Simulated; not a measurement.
Rb₂O₂ (Immm) from a database structure, relaxed with r2SCAN, was run in a plane-wave code under altered settings. All numbers are computed, without spin polarisation but where a row says otherwise.

```yaml
crystal:
  lattice:
    - [-2.08999, 2.99397, 3.53194]
    - [2.08999, -2.99397, 3.53194]
    - [2.08999, 2.99397, -3.53194]
  atoms:
    - { symbol: Rb, position: [0.25622, 0.25622, 0.00000] }
    - { symbol: Rb, position: [0.74378, 0.74378, 0.00000] }
    - { symbol: O, position: [0.62573, 0.00000, 0.62573] }
    - { symbol: O, position: [0.37427, 0.00000, 0.37427] }
```

The base run's other keys:
```yaml
kpoints:
  mp_grid: { grid: [4, 4, 4] }
hamiltonian:
  xc: hse06
scf:
  occupations: { method: fixed }
  n_extra_bands: 5
```

It takes 15 iterations with 1735 plane waves at 420 eV and 18 k points, and leaves a mean stress of +0.04 GPa. The gap over this mesh is 3.486 eV. It ran on 4 threads of Intel(R) Xeon(R) Platinum 8259CL CPU @ 2.50GHz (Skylake/Cascade Lake), with other jobs on the host.

Outcomes, with energy and stress as changes against the base:
```tsv
setting	outcome	ΔF (meV/atom)	Δ mean stress (GPa)	gap on the mesh (eV)	iterations	wall time
scf.exx.ecutfock_ratio: 4	converged	0.0	0.0	3.486	15	29 s
scf.exx.singularity: none	converged	0.0	0.0	3.486	15	29 s
PBE hybrid, exx coeff 0.15, omega 0.1 1/Å	converged	–	+0.6	3.100	12	28 s
basis.ecutwfc: 300	converged, warned	+199	0.0	3.454	14	18 s
```
A dash marks a value that wasn't obtained or can't be compared. Stress is positive in compression. The base took 34 s.

- PBE hybrid, exx coeff 0.15, omega 0.1 1/Å. That is 15 % exact exchange, screened with ω = 0.1 1/Å, against HSE06's 25 % screened at 0.208 1/Å. The mean stress moves by +0.6 GPa and the gap on the mesh by -0.386 eV (to 3.100). Totals of different functionals aren't comparable. The program warns that on this mesh the truncation of the exchange isn't bounded, so part of the change can be an error of the mesh.
- basis.ecutwfc: 300. 1021 plane waves in place of 1735. The free energy moves by +199 meV an atom, the mean stress by 0.0 GPa and the gap on the mesh by -0.032 eV (to 3.454). The basis is too small: these are errors of the cutoff. Warned: cutoff below recommended.

Within 1 meV an atom, 0.1 GPa and 0.005 eV of the base stay: scf.exx.ecutfock_ratio: 4; scf.exx.singularity: none.

The stress of a hybrid is loosely converged in these runs.

The meshes of the hybrids are coarse, so their gaps aren't converged to the digits shown.
